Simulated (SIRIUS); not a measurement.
# ZnSe (Stilleite) (F-43m) in SIRIUS: settings compared, part 2 of 2

SIRIUS 7.10.0.

### Step 3. Single point, PBEsol, 21.39 Å³/atom (volume scaled by 0.94)

sirius.json reads:

```json
{
  "control": {
    "processing_unit": "cpu",
    "verbosity": 2,
    "num_bands_to_print": 27,
    "print_forces": true,
    "print_stress": true
  },
  "parameters": {
    "electronic_structure_method": "pseudopotential",
    "xc_functionals": ["XC_GGA_X_PBE_SOL", "XC_GGA_C_PBE_SOL"],
    "gk_cutoff": 9.3,
    "pw_cutoff": 18.6,
    "ngridk": [8, 8, 8],
    "shiftk": [0, 0, 0],
    "smearing": "fermi_dirac",
    "smearing_width": 0.0018374661,
    "num_bands": 27,
    "num_mag_dims": 0,
    "num_dft_iter": 100,
    "energy_tol": 1e-08,
    "density_tol": 1e-06
  },
  "iterative_solver": {
    "type": "davidson",
    "min_tolerance": 1e-09,
    "tolerance_scale": [0.1, 0.25]
  },
  "mixer": {
    "type": "anderson",
    "beta": 0.7,
    "max_history": 8
  },
  "settings": {
    "tol_ne": 1e-10,
    "pseudo_grid_cutoff": 6.5
  },
  "unit_cell": {
    "lattice_vectors": [
      [0.0, 5.245787342511, 5.245787342511],
      [5.245787342511, 0.0, 5.245787342511],
      [5.245787342511, 5.245787342511, 0.0]
    ],
    "atom_coordinate_units": "lattice",
    "atom_types": ["Se", "Zn"],
    "atom_files": {
      "Zn": "Zn.json",
      "Se": "Se.json"
    },
    "atoms": {
      "Se": [
        [0.75, 0.75, 0.75]
      ],
      "Zn": [
        [0.0, 0.0, 0.0]
      ]
    }
  }
}
```

Potentials or basis: PseudoDojo 0.4.1 PBEsol standard (scalar relativistic).

Command:

```bash
> upf_to_json Zn.upf
> upf_to_json Se.upf
> OMP_NUM_THREADS=1 sirius.scf --input=sirius.json --output=out.json --task=0
```

What it wrote:

```text
[info] SIRIUS version : 7.10.0
[info] number of MPI ranks           : 1
[info] MPI grid                      : 1 1
[info] maximum number of OMP threads : 1
[fft] FFT context for density and potential
[fft] =====================================
[fft]   comm size                             : 1
[fft]   plane wave cutoff                     : 18.6
[fft]   grid size                             : 48 48 48   total : 110592
[fft]   grid limits                           : -23 24   -23 24   -23 24
[fft]   number of G-vectors within the cutoff : 15642
[fft]   local number of G-vectors             : 15642
[fft]   number of G-shells                    : 847
[fft] FFT context for coarse grid
[fft] =====================================
[fft]   comm size                             : 1
[fft]   plane wave cutoff                     : 18.6
[fft]   grid size                             : 48 48 48   total : 110592
[fft]   grid limits                           : -23 24   -23 24   -23 24
[fft]   number of G-vectors within the cutoff : 15642
[fft]   local number of G-vectors             : 15642
[fft]   number of G-shells                    : 847
[unit cell] lattice vectors
[unit cell]   a1 :       0.0000000000      5.2457873425      5.2457873425
[unit cell]   a2 :       5.2457873425      0.0000000000      5.2457873425
[unit cell]   a3 :       5.2457873425      5.2457873425      0.0000000000
[unit cell] reciprocal lattice vectors
[unit cell]   b1 :      -0.5988791479      0.5988791479      0.5988791479
[unit cell]   b2 :       0.5988791479     -0.5988791479      0.5988791479
[unit cell]   b3 :       0.5988791479      0.5988791479     -0.5988791479
[unit cell] unit cell volume :       288.71014063 [a.u.^3]
[unit cell] 1/sqrt(omega)    :         0.05885305
[unit cell] MT volume        :         0.00000000 ( 0.00%)
[unit cell] IT volume        :       288.71014063 (100.00%)
[unit cell] number of atom types : 2
[unit cell] type id : 0 symbol : Se mt_radius :  11.970000 num_atoms : 1
[unit cell] type id : 1 symbol : Zn mt_radius :  13.110000 num_atoms : 1
[unit cell] total number of atoms : 2
[unit cell] number of symmetry classes : 2
[unit cell] number of PAW atoms : 0
[unit cell] atom id  type id  class id             position                      vector_field
[unit cell] ------------------------------------------------------------------------------------------
[unit cell]      0        0        0      0.75000   0.75000   0.75000      0.00000   0.00000   0.00000
[unit cell]      1        1        1      0.00000   0.00000   0.00000      0.00000   0.00000   0.00000
[unit cell] atom id         position (Cartesian, a.u.)
[unit cell] ---------------------------------------------
[unit cell]      0       7.868681    7.868681    7.868681
[unit cell]      1       0.000000    0.000000    0.000000
[unit cell] class id : 0 atom id : 0
[unit cell] class id : 1 atom id : 1
[unit cell] minimum bond length:     4.542985
[unit cell] total number of pseudo wave-functions: 19
[sym] space group number   : 216
[sym] international symbol : F-43m
[sym] Hall symbol          : F -4 2 3
[sym] space group transformation matrix :
[sym]   0.0000  0.5000  0.5000
[sym]  -0.5000 -0.5000  0.0000
[sym]   0.5000  0.0000  0.5000
[sym] space group origin shift :
[sym]   0.0000  0.0000 -0.0000
[sym] number of space group operations  : 24
[sym] number of magnetic group operations : 24
[sym] metric tensor error: 0.0000e+00
[... 286 lines left out ...]
[diagonalize] ik:   27   -4.257174   -2.578571   -2.578570   -2.578569   -1.391476   -1.391457   -1.391453   -1.391228   -1.391217   -0.119602    0.091567    0.099579    0.101325    0.106939    0.115861    0.154118    0.237951    0.238761    0.473978    0.496747    0.684098    0.687212    0.778308    0.857910    0.871770    0.884677    1.001097
[diagonalize] ik:   28   -4.257174   -2.578571   -2.578570   -2.578569   -1.391468   -1.391465   -1.391453   -1.391226   -1.391219   -0.119489    0.094075    0.098743    0.103792    0.104403    0.118648    0.154675    0.227082    0.228955    0.536331    0.552695    0.596910    0.617832    0.783856    0.859191    0.864594    0.893256    0.998678
[find] Charges and magnetic moments
[find] --------------------------------------------------------------------------------
[find] total charge          : 36.000000
[find] Energy
[find] --------------------------------------------------------------------------------
[find] valence_eval_sum               :     -35.72102787
[find] <rho|V^{XC}>                   :     -42.14884432
[find] <rho|E^{XC}>                   :     -46.25513004
[find] <mag|B^{XC}>                   :       0.00000000
[find] <rho|V^{H}>                    :     244.90106523
[find] one-electron contribution      :    -238.47324878 (Ha),    -476.94649756 (Ry)
[find] hartree contribution           :     122.45053261
[find] xc contribution                :     -46.25513004
[find] ewald contribution             :    -167.79695361
[find] PAW contribution               :       0.00000000
[find] smearing (-TS)                 :      -0.00000000
[find] SCF correction                 :      -0.00000269
[find] Total energy                   :    -330.07480251 (Ha),    -660.14960502 (Ry)
[find] Free energy (E-TS)             :    -330.07480251 (Ha),    -660.14960502 (Ry)
[find] band gap (eV)                  :       1.41707364
[find] Efermi                         :       0.36653266
[find] iteration : 10, RMS : 4.193878343086e-08, energy difference : -2.671640686458e-11
[find] Hartree energy of density residual : 3.640720160080e-14
[find] bands are converged : true
[find] iterative solver converged : true
[find] converged after 11 SCF iterations!
[find] Charges and magnetic moments
[find] --------------------------------------------------------------------------------
[find] total charge          : 36.000000
[find] Energy
[find] --------------------------------------------------------------------------------
[find] valence_eval_sum               :     -35.72102787
[find] <rho|V^{XC}>                   :     -42.14884432
[find] <rho|E^{XC}>                   :     -46.25513004
[find] <mag|B^{XC}>                   :       0.00000000
[find] <rho|V^{H}>                    :     244.90106523
[find] one-electron contribution      :    -238.47324878 (Ha),    -476.94649756 (Ry)
[find] hartree contribution           :     122.45053261
[find] xc contribution                :     -46.25513004
[find] ewald contribution             :    -167.79695361
[find] PAW contribution               :       0.00000000
[find] smearing (-TS)                 :      -0.00000000
[find] SCF correction                 :      -0.00000269
[find] Total energy                   :    -330.07480251 (Ha),    -660.14960502 (Ry)
[find] Free energy (E-TS)             :    -330.07480251 (Ha),    -660.14960502 (Ry)
[find] band gap (eV)                  :       1.41707364
[find] Efermi                         :       0.36653266
[ground_state] === stress tensor components [kbar] ===
[ground_state] === stress_kin ===
[ground_state] -115966.603428   -0.000000    0.000000
[ground_state]    -0.000000-115966.603428    0.000000
[ground_state]     0.000000    0.000000-115966.603428
[ground_state] === stress_har ===
[ground_state] -41594.412182   -0.000000    0.000000
[ground_state]    -0.000000-41594.412182    0.000000
[ground_state]     0.000000    0.000000-41594.412182
[ground_state] === stress_ewald ===
[ground_state] 56997.838249    0.000000    0.000000
[ground_state]     0.00000056997.838249   -0.000000
[ground_state]     0.000000   -0.00000056997.838249
[ground_state] === stress_vloc ===
[ground_state] 18823.372824    0.000000    0.000000
[ground_state]     0.00000018823.372824   -0.000000
[ground_state]     0.000000   -0.00000018823.372824
[ground_state] === stress_xc ===
[ground_state] -3913.708489   -0.000000    0.000000
[ground_state]    -0.000000-3913.708489    0.000000
[ground_state]     0.000000    0.000000-3913.708489
[ground_state] === stress_core ===
[ground_state] 16756.620334    0.000000   -0.000000
[ground_state]     0.00000016756.620334   -0.000000
[ground_state]    -0.000000   -0.00000016756.620334
[ground_state] === stress_nonloc ===
[ground_state] 68865.956292    0.000000    0.000000
[ground_state]     0.00000068865.956292   -0.000000
[ground_state]     0.000000   -0.00000068865.956292
[ground_state] === stress_us_nl ===
[ground_state] 68865.956292    0.000000    0.000000
[ground_state]     0.00000068865.956292   -0.000000
[ground_state]     0.000000   -0.00000068865.956292
[ground_state] === stress_total ===
[ground_state]   -30.936402   -0.000000   -0.000000
[ground_state]    -0.000000  -30.936402    0.000000
[ground_state]    -0.000000    0.000000  -30.936402
[ground_state] ==== total Forces in Ha/bohr =====
[ground_state] atom:    0, force:       0.0000000      0.0000000      0.0000000
[ground_state] atom:    1, force:       0.0000000      0.0000000     -0.0000000
[ground_state] ==== ultrasoft contribution from Qij =====
[ground_state] atom:    0, force:       0.0000000      0.0000000      0.0000000
[ground_state] atom:    1, force:       0.0000000      0.0000000      0.0000000
[ground_state] ==== non-local contribution from Beta-projector =====
[ground_state] atom:    0, force:       0.0000000      0.0000000      0.0000000
[ground_state] atom:    1, force:       0.0000000      0.0000000     -0.0000000
[ground_state] ==== contribution from local potential =====
[ground_state] atom:    0, force:       0.0000000      0.0000000      0.0000000
[ground_state] atom:    1, force:       0.0000000      0.0000000      0.0000000
[ground_state] ==== contribution from core density =====
[ground_state] atom:    0, force:       0.0000000      0.0000000      0.0000000
[ground_state] atom:    1, force:       0.0000000      0.0000000      0.0000000
[ground_state] ==== Ewald forces from ions =====
[ground_state] atom:    0, force:       0.0000000      0.0000000      0.0000000
[ground_state] atom:    1, force:       0.0000000      0.0000000      0.0000000
[~DFT_ground_state] local op. applied: 20140
[~DFT_ground_state] evp. work count: 2994.76
[~DFT_ground_state] number of iterative solver steps: 1118
```

What came out:

```yaml
Free_energy: -8981.7929 eV
Pressure: 3.1 GPa
Band_gap_on_the_k_mesh: 1.42 eV
```

### Step 4. Single point, PBEsol, 21.85 Å³/atom (volume scaled by 0.96)

Edit sirius.json of step 3 so:

```diff
@@ -39,5 +39,5 @@
     "lattice_vectors": [
-      [0.0, 5.245787342511, 5.245787342511],
-      [5.245787342511, 0.0, 5.245787342511],
-      [5.245787342511, 5.245787342511, 0.0]
+      [0.0, 5.282730724042, 5.282730724042],
+      [5.282730724042, 0.0, 5.282730724042],
+      [5.282730724042, 5.282730724042, 0.0]
     ],
```

Command:

```bash
> upf_to_json Zn.upf
> upf_to_json Se.upf
> OMP_NUM_THREADS=1 sirius.scf --input=sirius.json --output=out.json --task=0
```

The run converged. Its results:

- Free energy: -8981.8060 eV
- Pressure: 1.5 GPa
- Band gap on the k mesh: 1.33 eV

### Step 5. Single point, PBEsol, 22.30 Å³/atom (volume scaled by 0.98)

Edit sirius.json of step 4 so:

```diff
@@ -39,5 +39,5 @@
     "lattice_vectors": [
-      [0.0, 5.282730724042, 5.282730724042],
-      [5.282730724042, 0.0, 5.282730724042],
-      [5.282730724042, 5.282730724042, 0.0]
+      [0.0, 5.31916450105, 5.31916450105],
+      [5.31916450105, 0.0, 5.31916450105],
+      [5.31916450105, 5.31916450105, 0.0]
     ],
```

Command:

```bash
> upf_to_json Zn.upf
> upf_to_json Se.upf
> OMP_NUM_THREADS=1 sirius.scf --input=sirius.json --output=out.json --task=0
```

The run converged. Its results:

```
Free energy            : -8981.8105 eV
Pressure               : 0.1 GPa
Band gap on the k mesh : 1.25 eV
```

### Step 6. Single point, PBEsol, 22.76 Å³/atom

Edit sirius.json of step 5 so:

```diff
@@ -39,5 +39,5 @@
     "lattice_vectors": [
-      [0.0, 5.31916450105, 5.31916450105],
-      [5.31916450105, 0.0, 5.31916450105],
-      [5.31916450105, 5.31916450105, 0.0]
+      [0.0, 5.355105891965, 5.355105891965],
+      [5.355105891965, 0.0, 5.355105891965],
+      [5.355105891965, 5.355105891965, 0.0]
     ],
```

Potentials or basis: PseudoDojo 0.4.1 PBEsol standard (scalar relativistic).

Command:

```bash
> upf_to_json Zn.upf
> upf_to_json Se.upf
> OMP_NUM_THREADS=1 sirius.scf --input=sirius.json --output=out.json --task=0
```

Results (log left out):

* Free energy: -8981.8073 eV
* Pressure: -1.2 GPa
* Band gap on the k mesh: 1.17 eV

### Step 7. Single point, PBEsol, 23.21 Å³/atom (volume scaled by 1.02)

Edit sirius.json of step 6 so:

```diff
@@ -39,5 +39,5 @@
     "lattice_vectors": [
-      [0.0, 5.355105891965, 5.355105891965],
-      [5.355105891965, 0.0, 5.355105891965],
-      [5.355105891965, 5.355105891965, 0.0]
+      [0.0, 5.390571203042, 5.390571203042],
+      [5.390571203042, 0.0, 5.390571203042],
+      [5.390571203042, 5.390571203042, 0.0]
     ],
```

Command:

```bash
> upf_to_json Zn.upf
> upf_to_json Se.upf
> OMP_NUM_THREADS=1 sirius.scf --input=sirius.json --output=out.json --task=0
```

It converged, with:

| Item | Value |
| --- | --- |
| Free energy | -8981.7974 eV |
| Pressure | -2.3 GPa |
| Band gap on the k mesh | 1.09 eV |

### Step 8. Single point, PBEsol, 23.67 Å³/atom (volume scaled by 1.04)

Edit sirius.json of step 7 so:

```diff
@@ -39,5 +39,5 @@
     "lattice_vectors": [
-      [0.0, 5.390571203042, 5.390571203042],
-      [5.390571203042, 0.0, 5.390571203042],
-      [5.390571203042, 5.390571203042, 0.0]
+      [0.0, 5.42557589281, 5.42557589281],
+      [5.42557589281, 0.0, 5.42557589281],
+      [5.42557589281, 5.42557589281, 0.0]
     ],
```

Command:

```bash
> upf_to_json Zn.upf
> upf_to_json Se.upf
> OMP_NUM_THREADS=1 sirius.scf --input=sirius.json --output=out.json --task=0
```

The run converged. Its results:

```yaml
Free_energy: -8981.7814 eV
Pressure: -3.3 GPa
Band_gap_on_the_k_mesh: 1.02 eV
```

### Step 9. Single point, PBEsol, 24.12 Å³/atom (volume scaled by 1.06)

Edit sirius.json of step 8 so:

```diff
@@ -39,5 +39,5 @@
     "lattice_vectors": [
-      [0.0, 5.42557589281, 5.42557589281],
-      [5.42557589281, 0.0, 5.42557589281],
-      [5.42557589281, 5.42557589281, 0.0]
+      [0.0, 5.460134632913, 5.460134632913],
+      [5.460134632913, 0.0, 5.460134632913],
+      [5.460134632913, 5.460134632913, 0.0]
     ],
```

Potentials or basis: PseudoDojo 0.4.1 PBEsol standard (scalar relativistic).

Command:

```bash
> upf_to_json Zn.upf
> upf_to_json Se.upf
> OMP_NUM_THREADS=1 sirius.scf --input=sirius.json --output=out.json --task=0
```

Results (log left out):

| Property | Result |
| --- | --- |
| Free energy | -8981.7600 eV |
| Pressure | -4.2 GPa |
| Band gap on the k mesh | 0.95 eV |

### Step 10. Equation of state, PBEsol

Potentials or basis: PseudoDojo 0.4.1 PBEsol standard (scalar relativistic).

No new run: the results of the series are fitted here.

Results:

* Equilibrium volume: 22.33 Å³/atom
* Bulk modulus: 65 GPa
* Pressure derivative of the bulk modulus: 4.6

Energy against volume, from the lowest point:
```tsv
volume (Å³/atom)	energy (meV/atom)
21.391	8.76
21.846	2.25
22.301	0.00
22.757	1.56
23.212	6.52
23.667	14.52
24.122	25.22
```

### Step 11. Comparison with measurements

Step 2. Measured gap of ZnSe: 2.695 eV (an exciton energy, a little under the gap; 300 K; “Alloy Disordering Effects on the Thermal Conductivity and Energy Gap Temperature Dependence of Cd1−xZnxSe Ternary Crystals Grown by the Bridgman Method”, 2023, pmc:10253836). This calculation gives 1.29 eV (-1.41 eV). So large a miss can be the level of theory's own, or it may mean another phase, state or a wrong row. Spin-orbit coupling on Se is left out. The value is that of PBE on a finite k mesh, which can miss the band edges, without temperature or zero-point motion. Semilocal functionals fall short of measured gaps as a rule.
